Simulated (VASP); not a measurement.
Something may be wrong with this VASP 6.6.1 calculation of NbRu.

INCAR

```
SYSTEM = NbRu
  PREC = Accurate
  ENCUT = 600
  EDIFF = 1E-6
  ISMEAR = -5
  SIGMA = 0.05
  LREAL = .FALSE.
  LASPH = .TRUE.
  NELM = 94
  ALGO = Normal
  ISIF = 3
  LWAVE = .FALSE.
  LCHARG = .FALSE.
  GGA = PE
  IBRION = 2
  NSW = 30
  EDIFFG = -0.005
```

The input KPOINTS:

```
regular mesh
0
G
  1 1 1
  0 0 0
```

POSCAR

```
NbRu
1.0
    3.0000000000      0.0000000000      0.0000000000
    0.0000000000      3.0000000000      0.0000000000
    0.0000000000      0.0000000000      3.3800000000
Ru Nb
1 1
Direct
    0.5000000000      0.5000000000      0.5000000000
    0.0000000000      0.0000000000      0.0000000000
```

Potentials or basis: VASP PAW PBE potentials, release 64 (Ru_pv, Nb_sv).

Command:

```bash
$ cat potpaw_PBE.64/Ru_pv/POTCAR potpaw_PBE.64/Nb_sv/POTCAR > POTCAR
$ mpirun -np 1 vasp_std > vasp.out
```

OUTCAR:

```text
SYSTEM = NbRu
   PREC = Accurate
   ENCUT = 600
   EDIFF = 1E-6
   ISMEAR = -5
   LREAL = .FALSE.
   LASPH = .TRUE.
   NELM = 94
   ISIF = 3
   GGA = PE
[... 97 lines left out ...]
|     EEEEEEE  RRRRRR   RRRRRR   OOOOOOO  RRRRRR      ###     ###     ###     |
|     E        R     R  R     R  O     O  R     R     ###     ###     ###     |
|     E        R     R  R     R  O     O  R     R     ###     ###     ###     |
|     EEEEE    RRRRRR   RRRRRR   O     O  RRRRRR       #       #       #      |
|     E        R   R    R   R    O     O  R   R                               |
|     E        R    R   R    R   O     O  R    R      ###     ###     ###     |
|     EEEEEEE  R     R  R     R  OOOOOOO  R     R     ###     ###     ###     |
|                                                                             |
|     IBZKPT: tetrahedron method fails for NKPT<4. NKPT = 1                   |
|                                                                             |
|       ---->  I REFUSE TO CONTINUE WITH THIS SICK JOB ... BYE!!! <----       |
|                                                                             |
 -----------------------------------------------------------------------------
```

On the terminal:

```text
POSCAR found type information on POSCAR RuNb
 POSCAR found :  2 types and       2 ions
[... 17 lines left out ...]

1
```

Question: Diagnose the run.

Answer: The input was rejected before any iteration. The input holds a flaw that was put in on purpose: tetrahedra on too few k points (ISMEAR = -5; k = 1 × 1 × 1).
